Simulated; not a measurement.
# Does relaxation matter for the field gradients of Zn2PHO5?

Start: a COD entry, atoms as given.

Space group P-1 (No. 2); a = 5.5517, b = 5.7001, c = 6.4707 Å, α = 77.33°, β = 77.19°, γ = 86.88°.

```csv
site,Wyckoff,site symmetry,x,y,z
Zn1,2i,1,0.6138,0.7518,0.4916
Zn3,2i,1,0.9724,0.2616,0.1897
H,2i,1,0.5720,0.0540,0.1930
P,2i,1,0.1629,0.7503,0.2757
O9,2i,1,0.2241,0.0065,0.1498
O11,2i,1,0.0579,0.6155,0.1336
O13,2i,1,0.3971,0.6218,0.3342
O15,2i,1,0.0304,0.2486,0.5137
O17,2i,1,0.6405,0.1128,0.2954
```

One atom of each set is listed.

All values are calculated (DFT, PBE, plane waves and PAW, scalar-relativistic, 420 eV cutoff, Γ-centred 4×4×4 k-points, Fermi–Dirac smearing 0.02 eV), not measured.

The largest force at the start is 1.3 eV/Å. Relaxing the ions at fixed cell moves them by 0.241 Å at most (atom 5, H) and 0.086 Å rms. End positions:

Zn1 (0.6158, 0.7516, 0.4910)
Zn3 (0.9717, 0.2605, 0.1894)
H (0.5633, 0.0942, 0.1748)
P (0.1676, 0.7508, 0.2731)
O9 (0.2312, 0.0101, 0.1457)
O11 (0.0577, 0.6131, 0.1329)
O13 (0.4059, 0.6178, 0.3283)
O15 (0.0271, 0.2470, 0.5122)
O17 (0.6383, 0.1107, 0.2947)

```
site  moved (Å)                                 first shell before                                  first shell after  V_zz before (10²¹ V/m²)  η before
 Zn1      0.011                                 5 O at 1.97–2.18 Å                                 5 O at 1.98–2.17 Å                    -4.20      0.79
 Zn3      0.008                                 5 O at 1.98–2.18 Å                                 5 O at 1.99–2.16 Å                     2.35      0.75
   H      0.241                                      1 O at 0.96 Å                                      1 O at 0.98 Å                     4.38      0.03
   P      0.028                                 4 O at 1.52–1.54 Å                                 4 O at 1.54–1.56 Å                    -1.06      0.27
  O9      0.045  1 P at 1.52 Å, 1 Zn at 1.98 Å; also 1 H at 2.05 Å  1 P at 1.54 Å, 1 Zn at 1.99 Å; also 1 H at 1.99 Å                     8.51      0.49
 O11      0.016                 1 P at 1.54 Å, 2 Zn at 2.03–2.10 Å                 1 P at 1.56 Å, 2 Zn at 2.03–2.09 Å                     8.75      0.63
 O13      0.062                 1 P at 1.54 Å, 2 Zn at 2.00–2.18 Å                 1 P at 1.56 Å, 2 Zn at 2.01–2.17 Å                     8.49      0.67
 O15      0.025                 1 P at 1.54 Å, 2 Zn at 1.97–2.18 Å                 1 P at 1.56 Å, 2 Zn at 1.98–2.16 Å                    -8.94      0.97
 O17      0.019                 1 H at 0.96 Å, 3 Zn at 1.98–2.16 Å                 1 H at 0.98 Å, 3 Zn at 1.99–2.15 Å                     9.01      0.48
```

Task: What are V_zz and η after the relaxation?

Result: 

```
site  V_zz after  η after  change of V_zz
 Zn1       -3.58     0.80           +0.62
 Zn3        1.96     0.81           -0.39
   H        3.66     0.02           -0.72
   P       -1.08     0.36           -0.02
  O9        8.93     0.50           +0.42
 O11        9.16     0.61           +0.41
 O13        8.85     0.60           +0.36
 O15        9.48     0.97               –
 O17        8.39     0.41           -0.62
```

The largest change of V_zz along a kept axis is on H, from 4.38 to 3.66. The whole tensor moves most on O17, by 5.01 along its most changed direction. In per cent, |V_zz| changes by -17 to -15 on Zn, -16 on H, +2 on P, -7 to +5 on O (all sites that start above 0.5, bar those whose gradient vanishes or changes sign or whose main axis turns by over 40°). On O15 the largest principal value lies along another axis in the second run, so the two V_zz can't be compared directly. The bond to hydrogen gets longer (H–O from 0.96 to 0.98 Å), and the gradient at hydrogen falls steeply with it.

Time and hardware: of two timed runs behind this (inputs of 18 atoms), the shorter needed 71 s of wall time and the longer 3.4 min, on one thread of Arm Neoverse V1. Launch command: `dft run input.yaml --threads 1 --pin off --max-ram 3072MiB --backend cpu --events-out ev --progress --plain --runs-dir out`. The hosts were shared, and the program was a development build.
